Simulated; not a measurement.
YTl: course of a relaxation

Theory: DFT PBE, scalar-relativistic, plane waves, PAW. Run with 420 eV cutoff, 12×12×12 k-mesh, Gaussian smearing of 0.10 eV, no spin polarisation.

What was changed: relaxed at 10 GPa.

Spin–orbit coupling is left out, which can shift energies with elements as heavy as these.

Other phases may be more stable at this pressure.

Input:

```yaml
crystal:
  lattice:
    - [3.6283523209, 0.0, 0.0]
    - [0.0, 3.6283523209, 0.0]
    - [0.0, 0.0, 3.6283523209]
  atoms:
    - { symbol: "Y", position: [0.5, 0.5, 0.5] }
    - { symbol: Tl, position: [0.0, 0.0, 0.0] }
basis:
  ecutwfc: 420
kpoints:
  mp_grid: { grid: [12, 12, 12] }
hamiltonian:
  xc: pbe
scf:
  occupations: { method: gaussian, width: 0.1 }
output:
  forces: true
  stress: true
  eigenvalues: true
relax:
  adjacent_minimum: "off"
  f_tol: 0.008
  max_steps: 50
  cell: { stress_tol: 0.08, p_target: 10.0 }
```

F is the free energy. Steps run on the plane waves of an earlier cell, but the last one, and at times one on the way, on a freshly chosen basis, so a repeated geometry can differ a little in energy. The relaxation lowers the enthalpy F + PV at the target pressure, so F itself can rise.

Steps:

| step | F − F(1) (eV) | largest force component (eV/Å) | V (Å³/atom) | P (GPa) |
| --- | --- | --- | --- | --- |
| 1 | 0.0000 | 0.000 | 23.884 | 10.60 |
| 2 | -0.0400 | 0.000 | 24.208 | 9.26 |
| 3 | -0.0183 | 0.000 | 24.027 | 9.99 |
| 4 | -0.0184 | 0.000 | 24.027 | 9.99 |

Relaxed structure:

```cif
data_structure
_symmetry_space_group_name_H-M 'P 1'
_symmetry_Int_Tables_number 1
_cell_length_a 3.6356
_cell_length_b 3.6356
_cell_length_c 3.6356
_cell_angle_alpha 90.000
_cell_angle_beta 90.000
_cell_angle_gamma 90.000
_cell_volume 48.05
loop_
_atom_site_label
_atom_site_type_symbol
_atom_site_fract_x
_atom_site_fract_y
_atom_site_fract_z
_atom_site_occupancy
Y1 Y 0.50000 0.50000 0.50000 1
Tl1 Tl 0.00000 0.00000 0.00000 1
```

The structure is cubic, space group Pm-3m (No. 221). The conventional cell has a = 3.636 Å, b = 3.636 Å, c = 3.636 Å, α = 90.00°, β = 90.00°, γ = 90.00°. Y (site symmetry m-3m) has 8 Tl at 3.15 Å as nearest neighbours. Tl (site symmetry m-3m) has 8 Y at 3.15 Å as nearest neighbours.

The run converged. The run took roughly 13 core-seconds.